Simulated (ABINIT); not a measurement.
Here is an ABINIT 10.8.3 (patched build) calculation.

Contents of run.abi:

```
# Datasets: ground state, then fixed potential
ndtset 2

# Pseudopotentials
pp_dirpath "./"
pseudos "Hg.upf, S.upf"

# Structure
acell 4.1377767515 4.1377767515 4.1377767515 Angstrom
rprim
     0.0000000000     0.7071067812     0.7071067812
     0.7071067812     0.0000000000     0.7071067812
     0.7071067812     0.7071067812     0.0000000000
ntypat 2
znucl 80 16
natom 2
typat 1 2
xred
     0.0000000000     0.0000000000     0.0000000000
     0.7500000000     0.7500000000     0.7500000000

# Plane-wave basis
ecut 897.975746 eV

# Exchange and correlation
ixc 11

# Bands and occupations
occopt 3
tsmear 0.05 eV

# SCF cycle
nstep 100

# Output
iomode 3
prtwf 0
prteig 0
prtebands 0
prtden1 1
prtvha1 1
prtvclmb1 1
prtpot1 1
prtelf1 1

# Dataset 1
kptopt1 1
ngkpt1 8 8 8
nshiftk1 1
shiftk1 0.0 0.0 0.0
nband1 17
tolvrs1 1.0e-10

# Dataset 2: bands along G-X-W-K-G-L-U-W-L-K
iscf2 -2
getden2 1
nband2 21
nbdbuf2 2
tolwfr2 1.0e-12
kptopt2 -9
ndivsm2 6
prteig2 1
prtvol2 -3
kptbounds2
     0.0000000000     0.0000000000     0.0000000000
     0.5000000000     0.0000000000     0.5000000000
     0.5000000000     0.2500000000     0.7500000000
     0.3750000000     0.3750000000     0.7500000000
     0.0000000000     0.0000000000     0.0000000000
     0.5000000000     0.5000000000     0.5000000000
     0.6250000000     0.2500000000     0.6250000000
     0.5000000000     0.2500000000     0.7500000000
     0.5000000000     0.5000000000     0.5000000000
     0.3750000000     0.3750000000     0.7500000000
```

Potentials or basis: PseudoDojo NC SR PBE v0.4.1 standard.

Launch:

```sh
$ abinit run.abi > log 2>&1
```

Problem. What does it give for the band gap on the k mesh?

Solution. None (metal or under the smearing width).

Problem. What does it give for the pressure?

Solution. 4.2 GPa.

Levels at the corners of the path, in eV from the Fermi level:
| point | band 10 | band 11 | band 12 | band 13 | band 14 | band 15 | band 16 | band 17 |
| --- | --- | --- | --- | --- | --- | --- | --- | --- |
| Γ | -6.24 | -0.51 | -0.06 | -0.06 | -0.06 | 5.95 | 5.95 | 5.95 |
| X | -5.80 | -4.92 | -2.39 | -2.39 | 3.17 | 3.38 | 8.46 | 10.19 |
| W | -5.46 | -5.21 | -2.88 | -2.38 | 3.76 | 5.25 | 6.70 | 7.82 |
| K | -5.60 | -5.16 | -2.93 | -1.94 | 3.28 | 4.66 | 8.07 | 8.45 |
| Γ | -6.24 | -0.51 | -0.06 | -0.06 | -0.06 | 5.95 | 5.95 | 5.95 |
| L | -5.83 | -5.57 | -1.03 | -1.03 | 1.54 | 6.69 | 6.69 | 6.87 |
| U | -5.60 | -5.16 | -2.93 | -1.94 | 3.28 | 4.66 | 8.07 | 8.45 |
| W | -5.46 | -5.21 | -2.88 | -2.38 | 3.76 | 5.25 | 6.70 | 7.82 |
| L | -5.83 | -5.57 | -1.03 | -1.03 | 1.54 | 6.69 | 6.69 | 6.87 |
| K | -5.60 | -5.16 | -2.93 | -1.94 | 3.28 | 4.66 | 8.07 | 8.45 |

Caveat: spin-orbit coupling is left out, which moves the levels of the heavy elements.

The PBE band structure behind this (2 atoms in its input) needed 3.8 min of wall time on one thread of Arm Neoverse V1. The host was shared with other jobs, which can slow a run.
